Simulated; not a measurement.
Theory: DFT PBE, scalar-relativistic, plane waves, PAW. All cells share a 420 eV cutoff and Γ-centred k meshes spaced at most about 0.3 Å⁻¹ (about 0.25 or finer for metals, 2π included). No spin polarisation in the final relaxations.

All energies are static (0 K, no zero-point motion).

Two relaxed structures of GePt2:

A.

```cif
data_structure
_symmetry_space_group_name_H-M 'P-62m'
_symmetry_Int_Tables_number 189
_cell_length_a 6.8149
_cell_length_b 6.8149
_cell_length_c 3.5485
_cell_angle_alpha 90.000
_cell_angle_beta 90.000
_cell_angle_gamma 120.000
_cell_volume 142.72
loop_
_atom_site_label
_atom_site_type_symbol
_atom_site_symmetry_multiplicity
_atom_site_Wyckoff_symbol
_atom_site_fract_x
_atom_site_fract_y
_atom_site_fract_z
_atom_site_occupancy
Ge1 Ge 2 c 0.66667 0.33333 0.00000 1
Ge2 Ge 1 b 0.00000 0.00000 0.50000 1
Pt1 Pt 3 g 0.62263 0.00000 0.50000 1
Pt2 Pt 3 f 0.00000 0.28444 0.00000 1
```

B.

```cif
data_structure
_symmetry_space_group_name_H-M 'R-3m:H'
_symmetry_Int_Tables_number 166
_cell_length_a 4.7052
_cell_length_b 4.7052
_cell_length_c 7.8506
_cell_angle_alpha 90.000
_cell_angle_beta 90.000
_cell_angle_gamma 120.000
_cell_volume 150.52
loop_
_atom_site_label
_atom_site_type_symbol
_atom_site_symmetry_multiplicity
_atom_site_Wyckoff_symbol
_atom_site_fract_x
_atom_site_fract_y
_atom_site_fract_z
_atom_site_occupancy
Ge1 Ge 3 b 0.33333 0.66667 0.16667 1
Pt1 Pt 6 c 0.33333 0.66667 0.48304 1
```

Question: Which is lower in energy, and by how much?

Answer: A is lower, by 217 meV/atom. A has the Fe2P type, space group P-62m (No. 189), 15.9 Å³/atom and no gap on its mesh; B has space group R-3m (No. 166), 16.7 Å³/atom and no gap. Counting Ge atoms around Pt (those within 1.25 times the shortest such distance or 1.15 times the sum of covalent radii; a plus sign parts nearer from farther groups; a slash parts the counts of unlike sites), A has Pt 4/5 and B has Pt 1+3. The denser one is the lower, and pressure would at first widen the difference. In A, Ge on a site of symmetry -6 has 3 Pt at 2.46 Å and 6 Pt at 2.78 Å; Ge on a site of symmetry -62m has 9 Pt at 2.57–2.63 Å; around Pt on its first site lie 1 Ge at 2.57 Å, 4 Ge at 2.78 Å and 6 Pt at 2.91–2.92 Å; 1 more site not described. In B, Ge is surrounded by 2 Pt at 2.48 Å and 6 Pt at 2.72 Å; Pt has 1 Ge at 2.48 Å, 3 Ge at 2.72 Å and 4 Pt at 2.73–2.88 Å. Origin: A is a Materials Project cell, relaxed; B was invented.

Spin–orbit coupling, which can matter for Pt, is left out. Cells relaxed within their symmetry can be saddle points.

Timing: of two of the runs behind this (PBE cell relaxation; inputs of 3 to 9 atoms), the shorter took 70 s of wall time and the longer 6 min, on one thread of Intel Xeon at 2.7 GHz. Launch command: `dft run input.yaml --threads 1 --pin off --max-ram 2560MiB --backend cpu --events-out ev --progress --plain --runs-dir out`. The hosts were shared, and the program was a development build.
